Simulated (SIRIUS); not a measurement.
## PtS: single point with PBEsol

Crystal: PtS.

```
Pt S
1.0
     3.49446    0.00000    0.00000
     0.00000    3.49446    0.00000
     0.00000    0.00000    6.11629
Pt S
2 2
Direct
  0.00000 0.50000 0.00000
  0.50000 0.00000 0.50000
  0.00000 0.00000 0.25000
  0.00000 0.00000 0.75000
```

The cell comes from a database or a generator and needn't be the stable form of this composition.

```yaml
Program: SIRIUS 7.12.0
Task: single point
Functional: PBEsol
Potentials_or_basis: PseudoDojo 0.4.1 PBEsol standard (scalar relativistic)
Cutoff: 1152 eV
Density_cutoff: 4606 eV
k_mesh: 8 × 8 × 5
Occupations: fermi-dirac, width 0.05 eV
Spin: no spin polarisation
Libxc_names: "[\"XC_GGA_X_PBE_SOL\", \"XC_GGA_C_PBE_SOL\"]"
Energy_tol: 1e-08 Ha
Density_tol: 1e-06
Mixer: anderson
Mixing_beta: 0.7
Max_scf: 100
Radial_cutoff_for_the_potentials'_integrals: 6.5 bohr
```

The pressure is -3.2 GPa and the band gap on the k mesh is 0.42 eV.

Stress tensor (GPa, compression positive):
```
-2.66  0.00  0.00
 0.00 -2.66  0.00
 0.00  0.00 -4.15
```

Wall time 2.6 min on 1 thread of Intel(R) Xeon(R) 6975P-C (Granite Rapids) (shared host), peak memory 1.1 GiB.

Caveat: spin-orbit coupling is left out, which moves the levels of the heavy elements; an odd mesh through Γ misses points on the zone boundary, where band edges often lie. As with any semilocal functional, this PBEsol gap is likely too small.
